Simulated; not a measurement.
Take a crystal in which Zr has been replaced by Ti on all its sites, with the cell rescaled by a rough guess (in some cases also distorted within its space group) and nothing relaxed:

```
CELL_PARAMETERS angstrom
-1.70375 1.70375 1.70375
1.70375 -1.70375 1.70375
1.70375 1.70375 -1.70375
ATOMIC_POSITIONS crystal
Ti 0.00000 0.00000 0.00000
```

Level of theory: DFT PBE, scalar-relativistic, plane waves, PAW.

Plane waves to 420 eV, a k mesh through Γ of 18×18×18 on the computed 1-atom cell and Gaussian smearing (0.10 eV); no spin polarisation.

(1) Will this cell want to expand or contract, and how hard?

(2) Is it a metal on this mesh?

## Answers

(1) The pressure is -11.5 GPa (positive in compression), so the cell would contract.

(2) Yes, a band crosses the Fermi level.

This bcc form isn't the element's structure at ambient conditions.

Time and hardware: the PBE single point behind this took 1.7 s of wall time on one thread (processor not recorded). The program was a development build.
